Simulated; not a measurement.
How much do the gradients of NaLaMgWO6 depend on the method?

Cell: an entry of the Crystallography Open Database (COD) whose atoms were relaxed with PBE, the cell held.

```cif
data_NaLaMgWO6
_symmetry_space_group_name_H-M 'C2/m'
_symmetry_Int_Tables_number 12
_cell_length_a 7.8074
_cell_length_b 7.8158
_cell_length_c 7.8977
_cell_angle_alpha 90.000
_cell_angle_beta 90.136
_cell_angle_gamma 90.000
loop_
_atom_site_label
_atom_site_type_symbol
_atom_site_symmetry_multiplicity
_atom_site_Wyckoff_symbol
_atom_site_fract_x
_atom_site_fract_y
_atom_site_fract_z
Na Na 4 h 0.5000 0.7494 0.5000
La La 4 g 0.5000 0.7473 0.0000
Mg Mg 4 i 0.7481 0.0000 0.7451
W W 4 i 0.2480 0.0000 0.7332
O9 O 4 i 0.6959 0.0000 0.4911
O11 O 4 i 0.8056 0.0000 0.0061
O13 O 4 i 0.4903 0.0000 0.8097
O15 O 4 i 0.0099 0.0000 0.7032
O17 O 8 j 0.2518 0.7581 0.7681
```

One atom of each set is listed; the run and its k-mesh use a cell of 20 atoms with edges of 5.52, 5.52, 7.90 Å.

First run. Computed with an electronic-structure code: DFT, PBE, plane waves and PAW, scalar-relativistic, 420 eV cutoff, Γ-centred 4×4×3 k-points, Fermi–Dirac smearing 0.02 eV.

| site | V_zz (10²¹ V/m²) | η |
| --- | --- | --- |
| Na | -0.91 | 0.08 |
| La | -14.77 | 0.40 |
| Mg | -0.43 | 0.05 |
| W | 8.84 | 0.42 |
| O9 | -1.06 | 0.91 |
| O11 | 2.28 | 0.16 |
| O13 | 1.89 | 0.49 |
| O15 | -0.85 | 0.51 |
| O17 | 1.33 | 0.70 |

Second run. The same atoms and settings, except that the functional is r2SCAN and the cutoff is 500 eV.

Q: Given the first result, estimate the second.

A: 

| site | V_zz | η | change of V_zz |
| --- | --- | --- | --- |
| Na | -0.97 | 0.07 | -0.06 |
| La | -14.82 | 0.38 | -0.05 |
| Mg | -0.44 | 0.05 | -0.01 |
| W | 9.28 | 0.42 | +0.44 |
| O9 | -1.04 | 0.90 | +0.02 |
| O11 | 2.45 | 0.17 | +0.17 |
| O13 | 2.06 | 0.41 | +0.17 |
| O15 | -0.93 | 0.75 | -0.08 |
| O17 | 1.49 | 0.59 | +0.16 |

The largest change of V_zz is on W, from 8.84 to 9.28. In per cent, |V_zz| changes by +7 on Na, 0 on La, +5 on W, -2 to +12 on O (all sites that start above 0.5). Where |V_zz| stays above 0.1, η moves most on O15, from 0.51 to 0.75.

Without spin–orbit coupling the gradients at and beside W can be off by some per cent, at some sites by more.
For the first run: At this cell the principal stresses reach 5 GPa in size with PBE, which can matter for small gradients.
For the second run: The largest force is 0.4 eV/Å, so the atoms aren't at the calculated equilibrium and relaxing them would move these values.

Of two timed runs behind this (inputs of 20 atoms), the shorter took 26 s of wall time and the longer 57 s, on one thread of AMD EPYC 9R45 (Zen 5). Launch command: `dft run input.yaml --threads 1 --pin off --max-ram 3072MiB --backend cpu --events-out ev --progress --plain --runs-dir out`. The hosts were shared, so the times are rough. The program was a development build.
